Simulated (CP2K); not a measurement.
# FeO (Wuestite) (Fm-3m) in CP2K: single point with PBE

Aim: the single point of FeO (Wuestite) with PBE.

Program: CP2K 2026.2. These are calculated values, not measurements. Logs are shortened: lines on timing, memory, paths and dates and some standing lists are left out, and cuts for length are marked.

## 1. The undisturbed crystal

It takes space group Fm-3m (No. 225, cubic). The conventional cell has a = 4.311 Å, b = 4.311 Å, c = 4.311 Å, α = 90.00°, β = 90.00°, γ = 90.00°. Fe (site symmetry m-3m) has 6 O at 2.16 Å as nearest neighbours. Around O (site symmetry m-3m) lie 6 Fe at 2.16 Å.

## 2. Single point, PBE, collinear spin, ferromagnetic start (atoms moved at random, drawn with an rms of 0.05 Å)

feo_scf.inp reads:

```
&GLOBAL
  PROJECT feo_scf
  RUN_TYPE ENERGY_FORCE
  PRINT_LEVEL LOW
&END GLOBAL
&FORCE_EVAL
  METHOD QS
  STRESS_TENSOR ANALYTICAL
  &DFT
    BASIS_SET_FILE_NAME BASIS_MOLOPT_UZH
    POTENTIAL_FILE_NAME POTENTIAL_UZH
    UKS T
    MULTIPLICITY 5
    &MGRID
      CUTOFF 600
      REL_CUTOFF 60
      NGRIDS 5
    &END MGRID
    &QS
      METHOD GPW
      EPS_DEFAULT 1.0E-9
    &END QS
    &KPOINTS
      SCHEME MONKHORST-PACK 11 11 11
      GAMMA_CENTERED T
      SYMMETRY T
      SYMMETRY_BACKEND SPGLIB
    &END KPOINTS
    &SCF
      SCF_GUESS ATOMIC
      EPS_SCF 1.0E-6
      MAX_SCF 150
      ADDED_MOS 13 17
      CHOLESKY OFF
      EPS_EIGVAL 1.0E-7
      &DIAGONALIZATION ON
        ALGORITHM STANDARD
      &END DIAGONALIZATION
      &MIXING ON
        METHOD PULAY_MIXING
        ALPHA 0.4
        BETA 1.5
        NBUFFER 6
      &END MIXING
      &SMEAR ON
        METHOD FERMI_DIRAC
        ELECTRONIC_TEMPERATURE 580.23
      &END SMEAR
    &END SCF
    &XC
      &XC_FUNCTIONAL PBE
      &END XC_FUNCTIONAL
    &END XC
    &PRINT
      &KPOINTS ON
      &END KPOINTS
      &MULLIKEN ON
      &END MULLIKEN
      &MO ON
        ENERGIES T
        OCCUPATION_NUMBERS T
        &EACH
          QS_SCF 0
        &END EACH
        ADD_LAST NUMERIC
      &END MO
    &END PRINT
  &END DFT
  &SUBSYS
    &CELL
      ABC 3.0481959123 3.0481959124 3.0481959123
      ALPHA_BETA_GAMMA 59.9999999989 59.9999999994 59.9999999995
      PERIODIC XYZ
    &END CELL
    &COORD
      SCALED
      Fe  0.0074040000 0.0047700000 -0.0090860000
      O   0.4910500000 0.5234450000 0.5038820000
    &END COORD
    &KIND Fe
      BASIS_SET TZVP-MOLOPT-PBE-GTH-q16
      POTENTIAL GTH-PBE-q16
      MAGNETIZATION 3.0
    &END KIND
    &KIND O
      BASIS_SET TZVP-MOLOPT-PBE-GTH-q6
      POTENTIAL GTH-PBE-q6
    &END KIND
    &PRINT
      &ATOMIC_COORDINATES ON
      &END ATOMIC_COORDINATES
      &CELL ON
      &END CELL
      &SYMMETRY ON
      &END SYMMETRY
    &END PRINT
  &END SUBSYS
  &PRINT
    &FORCES ON
    &END FORCES
    &STRESS_TENSOR ON
    &END STRESS_TENSOR
  &END PRINT
&END FORCE_EVAL
```

Potentials or basis: POTENTIAL_UZH Fe GTH-PBE-q16, O GTH-PBE-q6; TZVP-MOLOPT-PBE-GTH basis.

Command:

```bash
> OMP_NUM_THREADS=1 cp2k.psmp -i feo_scf.inp -o feo_scf.out
```

feo_scf.out:

```text

 CP2K| version string:                                       CP2K version 2026.2
 CP2K| Input file name                                               feo_scf.inp

 GLOBAL| Force Environment number                                              1
 GLOBAL| Basis set file name                                    BASIS_MOLOPT_UZH
 GLOBAL| Potential file name                                       POTENTIAL_UZH
 GLOBAL| MM Potential file name                                     MM_POTENTIAL
 GLOBAL| Coordinate file name                                      __STD_INPUT__
 GLOBAL| Method name                                                        CP2K
 GLOBAL| Project name                                                    feo_scf
 GLOBAL| Run type                                                   ENERGY_FORCE
 GLOBAL| FFT library                                                       FFTW3
[... 6 lines left out ...]
 GLOBAL| Total number of message passing processes                             1
 GLOBAL| Number of threads for this process                                    1
 GLOBAL| CPU model name                                 Intel(R) Xeon(R) 6975P-C

 CELL| Volume [angstrom^3]:                                            20.026895
 CELL| Vector a [angstrom]:       3.048     0.000     0.000   |a| =     3.048196
 CELL| Vector b [angstrom]:       1.524     2.640     0.000   |b| =     3.048196
 CELL| Vector c [angstrom]:       1.524     0.880     2.489   |c| =     3.048196
 CELL| Angle (b,c), alpha [degree]:                                    60.000000
 CELL| Angle (a,c), beta  [degree]:                                    60.000000
 CELL| Angle (a,b), gamma [degree]:                                    60.000000
 CELL| Numerically orthorhombic:                                              NO
 CELL| Periodicity                                                           XYZ

 CELL_REF| Volume [angstrom^3]:                                        20.026895
 CELL_REF| Vector a [angstrom     3.048     0.000     0.000   |a| =     3.048196
 CELL_REF| Vector b [angstrom     1.524     2.640     0.000   |b| =     3.048196
 CELL_REF| Vector c [angstrom     1.524     0.880     2.489   |c| =     3.048196
 CELL_REF| Angle (b,c), alpha [degree]:                                60.000000
 CELL_REF| Angle (a,c), beta  [degree]:                                60.000000
 CELL_REF| Angle (a,b), gamma [degree]:                                60.000000
 CELL_REF| Numerically orthorhombic:                                          NO
[... 11 lines left out ...]

  Total number of            - Atomic kinds:                                   2
                             - Atoms:                                          2
                             - Shell sets:                                     2
                             - Shells:                                        18
                             - Primitive Cartesian functions:                 11
                             - Cartesian basis functions:                     59
                             - Spherical basis functions:                     52

  Maximum angular momentum of- Orbital basis functions:                        3
                             - Local part of the GTH pseudopotential:          2
                             - Non-local part of the GTH pseudopotential:      3
[... 121 lines left out ...]
     8 Pulay/Diag. 0.40E+00   14.4     0.00030071      -139.6252956508 -4.92E-04
     9 Pulay/Diag. 0.40E+00   12.0     0.00004492      -139.6249934650  3.02E-04
    10 Pulay/Diag. 0.40E+00   11.7     0.00002634      -139.6251080254 -1.15E-04
    11 Pulay/Diag. 0.40E+00   12.2     0.00000838      -139.6250292109  7.88E-05
    12 Pulay/Diag. 0.40E+00   12.8     0.00000152      -139.6250668242 -3.76E-05
    13 Pulay/Diag. 0.40E+00   11.7     0.00000916      -139.6251223742 -5.56E-05
    14 Pulay/Diag. 0.40E+00   12.4     0.00000134      -139.6252002223 -7.78E-05
    15 Pulay/Diag. 0.40E+00   12.2     0.00000113      -139.6252053622 -5.14E-06
    16 Pulay/Diag. 0.40E+00   12.7     0.00000068      -139.6251991260  6.24E-06

  *** SCF run converged in    16 steps ***

  Electronic density on regular grids:        -21.9999998524        0.0000001476
  Core density on regular grids:               21.9999999949       -0.0000000051
  Total charge density on r-space grids:        0.0000001425
  Total charge density g-space grids:           0.0000001425

  Overlap energy of the core charge distribution:               0.00000000000000
  Self energy of the core charge distribution:               -242.16844993214596
  Core Hamiltonian energy:                                     68.32928295604627
  Hartree energy:                                              51.08181842853882
  Exchange-correlation energy:                                -16.86742483357463
  Electronic entropic energy:                                  -0.00042574495976
  Fermi energy:                                                 0.42257439090941

  Total energy:                                              -139.62519912601618
  Total energy (extrapolated to T->0):                       -139.62498625353632

 MO| ALPHA EIGENVALUES AND OCCUPATION NUMBERS FOR K POINT 1
 MO|
 MO|  Index      Eigenvalue [a.u.]        Eigenvalue [eV]             Occupation
 MO|      1              -2.891636             -78.685424               1.000000
 MO|      2              -1.645453             -44.775054               1.000000
 MO|      3              -1.643885             -44.732378               1.000000
 MO|      4              -1.643793             -44.729875               1.000000
 MO|      5              -0.302700              -8.236883               1.000000
 MO|      6               0.097006               2.639673               1.000000
[... 439 lines left out ...]
 MO|     25               2.045371              55.657383               0.000000
 MO|     26               2.076670              56.509072               0.000000
 MO| Sum:                                                               9.000001
 MO| E(Fermi):            0.422574 a.u.         11.498834 eV

 [... the levels of further k-points ...]

  Integrated spin density:                                          4.0014001532
  Integrated absolute spin density:                                 4.0161118362

 !-----------------------------------------------------------------------------!
                     Mulliken Population Analysis

 #  Atom  Element  Kind  Atomic population (alpha,beta) Net charge  Spin moment
       1     Fe       1         9.226861     5.442431     1.330708     3.784430
       2     O        2         3.773839     3.556868    -1.330708     0.216971
 # Total charge and spin       13.000700     8.999300    -0.000000     4.001400

 !-----------------------------------------------------------------------------!

 ENERGY| Total FORCE_EVAL ( QS ) energy [hartree]           -139.625196793925852

 FORCES| Atomic forces [hartree/bohr]
 FORCES|   Atom     x               y               z               |f|
 FORCES|      1 -2.64902555E-04  4.13392630E-03  2.43541846E-03   4.80528700E-03
 FORCES|      2 -9.59505808E-05 -4.16926420E-03 -2.15792576E-03   4.69559518E-03
 FORCES| Sum    -3.60853136E-04 -3.53379020E-05  2.77492706E-04
 FORCES| Total atomic force                                       4.56580721E-04

 STRESS| Analytical stress tensor [bar]
 STRESS|                        x                   y                   z
 STRESS|      x        3.49702809341E+03   8.84525184255E+01   1.35977510642E+02
 STRESS|      y        8.84525184255E+01   1.12890761883E+04   6.29604158857E+03
 STRESS|      z        1.35977510642E+02   6.29604158857E+03   7.96720118520E+03
 STRESS| 1/3 Trace                                             7.58443515565E+03
 STRESS| Determinant                                           1.75788595892E+11

 STRESS| Eigenvectors and eigenvalues of the analytical stress tensor [bar]
 STRESS|                        1                   2                   3
 STRESS| Eigenvalues   3.10921810693E+03   3.50265577888E+03   1.61414315811E+04
 STRESS|      x          -0.137877656662      0.990375305291      0.012103985394
 STRESS|      y          -0.603182531082     -0.093654180353      0.792085682676
 STRESS|      z           0.785595688628      0.101910005257      0.610289902290
```

It took 3.5 min on 1 thread of Intel Xeon 6975P-C (Granite Rapids), shared host; peak memory 0.73 GiB.

What came out:

```yaml
Free_energy: -3799.3948 eV
Pressure: 0.8 GPa
Largest_force: 0.247 eV/Å
Net_moment: 4.00 μB per cell
Absolute_moment: 4.02 μB per cell
Site_moments: Fe +3.78; O +0.22 μB
Mulliken_charges: Fe +1.33; O -1.33 e
```

Forces in eV/Å, atoms in the order of the input:
```
Fe  -0.014  0.213  0.125
O   -0.005 -0.214 -0.111
```

Caveat: Mulliken charges move with the basis; the basis of atomic orbitals isn't converged, which shifts pressures, moduli and gaps; a cell with one magnetic atom can't hold antiferromagnetic order, which such compounds often take.
